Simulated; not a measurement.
**CsCl: pressure against volume**

CsCl, Fm-3m, a = 6.737 Å. This isn't the usual stable structure of the compound. The program: LDA, PAW, 420 eV, Γ-centred 6×6×6 mesh on 2 atoms, Gaussian smearing 0.02 eV; no spin polarisation. Symmetry fixes shape and atoms, so the cell is only scaled; pressure is positive in compression.

```
V (Å³/atom) P (GPa)
     35.925     1.41
     37.072        ?
     38.218     0.00
     39.365    -0.53
     40.511    -0.97
```

**Question.** Take V0 = 38.218 Å³/atom, fit the third-order Birch–Murnaghan form to the other rows, and predict the missing pressure.

**Answer.** With the Eulerian strain f = ½[(V0/V)^(2/3) − 1] and y = P/[3f(1 + 2f)^(5/2)], the form is the line y = B0 + 1.5 B0 (B0′ − 4) f. Rows (f, y): 0.02106, 20.13; -0.00976, 19.02; -0.01905, 18.70. Means f = -0.002583, y = 19.283; Σ(Δf)² = 0.0008817, ΣΔfΔy = 0.03151; the slope is their ratio. y = 19.38 + 35.74 f GPa, so B0 = 19.4 GPa and B0′ = 4 + 2 × (35.74)/(3 × 19.38) = 5.23. At V = 37.072, f = 0.01025, y = 19.746 and P = 0.64 GPa. The run gave 0.64 GPa, the same to the digits shown.

Cost: 5 runs of about 0.16 core-minutes in all, on Arm Neoverse V1 (shared hosts).